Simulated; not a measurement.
Ni: the effect of functional

The system is Ni.

```xyz
1
Lattice="0.0000 1.7376 1.7376 1.7376 0.0000 1.7376 1.7376 1.7376 0.0000" Properties=species:S:1:pos:R:3 pbc="T T T"
Ni    0.0000    0.0000    0.0000
```

Alike in all runs:

```yaml
Program: an electronic-structure code
Task: band structure
Potentials_or_basis: all-electron LAPW, scalar-relativistic
Cutoff: 320 eV (chosen from the basis error)
Basis_error_allowed: 0.001 eV/atom
k_mesh: 13 × 13 × 13
Occupations: fermi-dirac, width 0.05 eV
Spin: collinear spin, ferromagnetic start
Starting_moments: "[1.0] μB"
```

```csv
functional,pressure (GPa),moment (μB)
LDA,-10.3,0.62
r2SCAN,?,?
PBE,8.1,0.63
```

Task: What does the run with functional r2SCAN give?

Result: Pressure 0.2 GPa; moment 0.71 μB.

Run times: 3 timed runs behind this took 9 to 26 s of wall time each, on 2 threads of Arm Neoverse V1 or Arm Neoverse V2. The hosts were shared with other jobs. The program was a development build.
